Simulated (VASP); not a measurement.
# Na3Bi (P6_3/mmc) in VASP: further runs, part 3 of 3

VASP 6.6.1. Earlier steps stand in the parts before.

### 6 Band structure, PBE

POSCAR reads:

```
Na3Bi
1.0
    5.4480000000      0.0000000000      0.0000000000
   -2.7240000000      4.7181063998      0.0000000000
    0.0000000000      0.0000000000      9.6550000000
Bi Na
2 6
Direct
    0.6666666667      0.3333333333      0.7500000000
    0.3333333333      0.6666666667      0.2500000000
    0.6666666667      0.3333333333      0.4170000000
    0.3333333333      0.6666666667      0.9170000000
    0.6666666667      0.3333333333      0.0830000000
    0.3333333333      0.6666666667      0.5830000000
    0.0000000000      0.0000000000      0.7500000000
    0.0000000000      0.0000000000      0.2500000000
```

INCAR.step1 reads:

```
ALGO = Normal ; EDIFF = 1E-6
ENCUT = 600 ; GGA = PE
ISIF = 2 ; ISMEAR = -1
LASPH = T ; LCHARG = T
LREAL = F ; LWAVE = F
NBANDS = 18 ; NELM = 60
PREC = Accurate ; SIGMA = 0.05
```

KPOINTS.step1 reads:

```
k-points
0
Gamma
  5 5 3
```

INCAR.step2 reads:

```
ALGO = Normal ; EDIFF = 1E-6
ENCUT = 600 ; GGA = PE
ICHARG = 11 ; ISIF = 2
ISMEAR = 0 ; LASPH = T
LCHARG = F ; LREAL = F
LWAVE = F ; NBANDS = 18
NELM = 60 ; PREC = Accurate
SIGMA = 0.05
```

KPOINTS.step2 reads:

```
path GMKGALHA,LM,KH
20
line-mode
reciprocal
 0.0000000000  0.0000000000  0.0000000000  G
 0.5000000000  0.0000000000  0.0000000000  M

 0.5000000000  0.0000000000  0.0000000000  M
 0.3333333333  0.3333333333  0.0000000000  K

 0.3333333333  0.3333333333  0.0000000000  K
 0.0000000000  0.0000000000  0.0000000000  G

 0.0000000000  0.0000000000  0.0000000000  G
 0.0000000000  0.0000000000  0.5000000000  A

 0.0000000000  0.0000000000  0.5000000000  A
 0.5000000000  0.0000000000  0.5000000000  L

 0.5000000000  0.0000000000  0.5000000000  L
 0.3333333333  0.3333333333  0.5000000000  H

 0.3333333333  0.3333333333  0.5000000000  H
 0.0000000000  0.0000000000  0.5000000000  A

 0.5000000000  0.0000000000  0.5000000000  L
 0.5000000000  0.0000000000  0.0000000000  M

 0.3333333333  0.3333333333  0.0000000000  K
 0.3333333333  0.3333333333  0.5000000000  H
```

Potentials or basis: VASP PAW PBE potentials, release 54 (Bi, Na).

The run is started by

```
$ cat potpaw_PBE.54/Bi/POTCAR potpaw_PBE.54/Na/POTCAR > POTCAR
$ cp INCAR.step1 INCAR
$ cp KPOINTS.step1 KPOINTS
$ mpirun -np 1 vasp_std > vasp.out
$ cp INCAR.step2 INCAR
$ cp KPOINTS.step2 KPOINTS
$ mpirun -np 1 vasp_std > vasp.out
```

OUTCAR:

```text
EDIFF = 1E-6
   ENCUT = 600
   GGA = PE
   ICHARG = 11
   ISIF = 2
   ISMEAR = 0
   LASPH = T
   LREAL = F
   NELM = 60
   PREC = Accurate

 ion  position               nearest neighbor table
   1  0.667  0.333  0.750-   7 3.15   7 3.15   7 3.15   3 3.22   5 3.22   6 3.53   4 3.53   6 3.53
                             4 3.53   4 3.53   6 3.53
   2  0.333  0.667  0.250-   8 3.15   8 3.15   8 3.15   4 3.22   6 3.22   3 3.53   5 3.53   3 3.53
                             5 3.53   5 3.53   3 3.53
   3  0.667  0.333  0.417-   1 3.22   5 3.22   6 3.53   6 3.53   6 3.53   2 3.53   2 3.53   8 3.53
                             8 3.53   8 3.53   2 3.53
   4  0.333  0.667  0.917-   2 3.22   6 3.22   5 3.53   5 3.53   5 3.53   1 3.53   1 3.53   7 3.53
                             7 3.53   7 3.53   1 3.53
   5  0.667  0.333  0.083-   1 3.22   3 3.22   4 3.53   4 3.53   4 3.53   2 3.53   2 3.53   8 3.53
                             8 3.53   8 3.53   2 3.53
   6  0.333  0.667  0.583-   2 3.22   4 3.22   3 3.53   3 3.53   3 3.53   1 3.53   1 3.53   7 3.53
                             7 3.53   7 3.53   1 3.53
   7  0.000  0.000  0.750-   1 3.15   1 3.15   1 3.15   6 3.53   4 3.53   4 3.53   6 3.53   4 3.53
                             6 3.53
   8  0.000  0.000  0.250-   2 3.15   2 3.15   2 3.15   5 3.53   3 3.53   5 3.53   3 3.53   5 3.53
                             3 3.53

[... 200 lines left out ...]
  band No.  band energies     occupation
      1      -7.8354      2.00000
      2      -7.7087      2.00000
      3      -0.6519      2.00000
      4       1.4546      2.00000
      5       1.4568      2.00000
      6       1.5079      2.00000
[... 481 lines left out ...]
      5       0.3757      2.00000
      6       0.8781      2.00000
[... 10 lines left out ...]
     17       7.3067      0.00000
     18       8.0136      0.00000

 [... further k-points ...]
[... 5 lines left out ...]
  --------------------------------------------------------------------------------------
  -------------------------------------------------------------------------------------
  Total        1.9436456      1.9436456      0.9068702      0.0000000      0.0000000      0.0000000
  in kB       12.5478854     12.5478854      5.8546189      0.0000000      0.0000000      0.0000000
  external PRESSURE =      10.3167966 kB  Pullay stress =       0.0000000 kB

 VOLUME and BASIS-vectors are now :
 -----------------------------------------------------------------------------
  energy-cutoff  :      600.00
  volume of cell :      248.17
      direct lattice vectors                 reciprocal lattice vectors
     5.448000000  0.000000000  0.000000000     0.183553598  0.105974719  0.000000000
    -2.724000000  4.718106400  0.000000000     0.000000000  0.211949438  0.000000000
     0.000000000  0.000000000  9.655000000     0.000000000  0.000000000  0.103573278

 POSITION                                       TOTAL-FORCE (eV/Angst)
 -----------------------------------------------------------------------------------
      2.72400      1.57270      7.24125        -0.000000     -0.000000     -0.000000
     -0.00000      3.14540      2.41375         0.000000      0.000000     -0.000000
      2.72400      1.57270      4.02614        -0.000000     -0.000000      0.033153
     -0.00000      3.14540      8.85364        -0.000000     -0.000000      0.033153
      2.72400      1.57270      0.80136        -0.000000      0.000000     -0.033153
     -0.00000      3.14540      5.62886        -0.000000      0.000000     -0.033153
      0.00000      0.00000      7.24125        -0.000000      0.000000     -0.000000
      0.00000      0.00000      2.41375        -0.000000      0.000000     -0.000000
 -----------------------------------------------------------------------------------
    total drift:                               -0.000000      0.000000     -0.000000

  FREE ENERGIE OF THE ION-ELECTRON SYSTEM (eV)
  ---------------------------------------------------
  free  energy   TOTEN  =       -18.1723441614 eV

  energy  without entropy=      -18.1689306187  energy(sigma->0) =      -18.17063739
```

OUTCAR.step1:

```text
EDIFF = 1E-6
   ENCUT = 600
   GGA = PE
   ISIF = 2
[... 450 lines left out ...]
      2.72400      1.57270      0.80136        -0.000000      0.000000     -0.014602
     -0.00000      3.14540      5.62886        -0.000000     -0.000000     -0.014602
      0.00000      0.00000      7.24125         0.000000      0.000000      0.000000
      0.00000      0.00000      2.41375        -0.000000      0.000000      0.000000
 -----------------------------------------------------------------------------------
    total drift:                               -0.000000      0.000000     -0.000000

  FREE ENERGIE OF THE ION-ELECTRON SYSTEM (eV)
  ---------------------------------------------------
  free  energy   TOTEN  =       -18.7172939045 eV

  energy  without entropy=      -18.7123672238  energy(sigma->0) =      -18.71483056
```

OSZICAR.step1:

```text
N       E                     dE             d eps       ncg     rms          rms(c)
DAV:   1     0.516652500213E+02    0.51665E+02   -0.45138E+03   360   0.690E+02
DAV:   2    -0.111343321843E+02   -0.62800E+02   -0.56129E+02   414   0.969E+01
DAV:   3    -0.192620360501E+02   -0.81277E+01   -0.79896E+01   480   0.358E+01
DAV:   4    -0.196969446498E+02   -0.43491E+00   -0.43449E+00   524   0.801E+00
DAV:   5    -0.197015546494E+02   -0.46100E-02   -0.46098E-02   524   0.102E+00    0.353E+00
DAV:   6    -0.188668232755E+02    0.83473E+00   -0.76340E-01   406   0.296E+00    0.173E+00
DAV:   7    -0.187163011490E+02    0.15052E+00   -0.47603E-01   460   0.226E+00    0.676E-01
DAV:   8    -0.187176086749E+02   -0.13075E-02   -0.25388E-02   390   0.645E-01    0.168E-01
DAV:   9    -0.187169228054E+02    0.68587E-03   -0.31188E-03   458   0.240E-01    0.115E-01
DAV:  10    -0.187172651146E+02   -0.34231E-03   -0.11004E-03   404   0.119E-01    0.743E-02
DAV:  11    -0.187172895043E+02   -0.24390E-04   -0.76269E-05   394   0.367E-02    0.823E-03
DAV:  12    -0.187172931845E+02   -0.36802E-05   -0.10512E-05   402   0.140E-02    0.447E-03
DAV:  13    -0.187172939045E+02   -0.71997E-06   -0.87609E-07   312   0.423E-03
   1 F= -.18717294E+02 E0= -.18714831E+02  d E =-.492668E-02
```

Run time: 5.9 min. Hardware: 1 thread of Intel Xeon 6975P-C (Granite Rapids), shared host; peak memory 1 GiB.

Results:

```yaml
Band_gap_along_the_path: none (metal or under the smearing width)
```

Levels at the corners of the path, in eV from the Fermi level:
| point | band 4 | band 5 | band 6 | band 7 | band 8 | band 9 | band 10 | band 11 | band 12 | band 13 |
| --- | --- | --- | --- | --- | --- | --- | --- | --- | --- | --- |
| Γ | -0.31 | -0.30 | -0.25 | -0.25 | -0.07 | -0.07 | 1.26 | 3.44 | 3.55 | 3.55 |
| M | -2.03 | -1.39 | -0.83 | -0.82 | -0.41 | 1.56 | 1.67 | 1.69 | 3.41 | 3.77 |
| M | -2.03 | -1.39 | -0.83 | -0.82 | -0.41 | 1.56 | 1.67 | 1.69 | 3.41 | 3.77 |
| K | -1.78 | -1.78 | -1.31 | -1.03 | -1.03 | 1.22 | 3.33 | 3.36 | 3.36 | 3.49 |
| K | -1.78 | -1.78 | -1.31 | -1.03 | -1.03 | 1.22 | 3.33 | 3.36 | 3.36 | 3.49 |
| Γ | -0.31 | -0.30 | -0.25 | -0.25 | -0.07 | -0.07 | 1.26 | 3.44 | 3.55 | 3.55 |
| Γ | -0.31 | -0.30 | -0.25 | -0.25 | -0.07 | -0.07 | 1.26 | 3.44 | 3.55 | 3.55 |
| A | -1.81 | -0.16 | -0.16 | -0.16 | -0.16 | 1.09 | 1.09 | 3.37 | 3.37 | 3.63 |
| A | -1.81 | -0.16 | -0.16 | -0.16 | -0.16 | 1.09 | 1.09 | 3.37 | 3.37 | 3.63 |
| L | -2.32 | -0.82 | -0.82 | -0.64 | -0.64 | 1.12 | 1.12 | 2.62 | 2.62 | 3.98 |
| L | -2.32 | -0.82 | -0.82 | -0.64 | -0.64 | 1.12 | 1.12 | 2.62 | 2.62 | 3.98 |
| H | -1.97 | -1.69 | -1.69 | -0.59 | -0.59 | 1.98 | 1.98 | 2.21 | 2.21 | 4.32 |
| H | -1.97 | -1.69 | -1.69 | -0.59 | -0.59 | 1.98 | 1.98 | 2.21 | 2.21 | 4.32 |
| A | -1.81 | -0.16 | -0.16 | -0.16 | -0.16 | 1.09 | 1.09 | 3.37 | 3.37 | 3.63 |
| L | -2.32 | -0.82 | -0.82 | -0.64 | -0.64 | 1.12 | 1.12 | 2.62 | 2.62 | 3.98 |
| M | -2.03 | -1.39 | -0.83 | -0.82 | -0.41 | 1.56 | 1.67 | 1.69 | 3.41 | 3.77 |
| K | -1.78 | -1.78 | -1.31 | -1.03 | -1.03 | 1.22 | 3.33 | 3.36 | 3.36 | 3.49 |
| H | -1.97 | -1.69 | -1.69 | -0.59 | -0.59 | 1.98 | 1.98 | 2.21 | 2.21 | 4.32 |

Caveat: the log is that of the step along the path at fixed density, whose energy, stress, charges and moments have no meaning; spin-orbit coupling is left out, which moves the levels of the heavy elements.
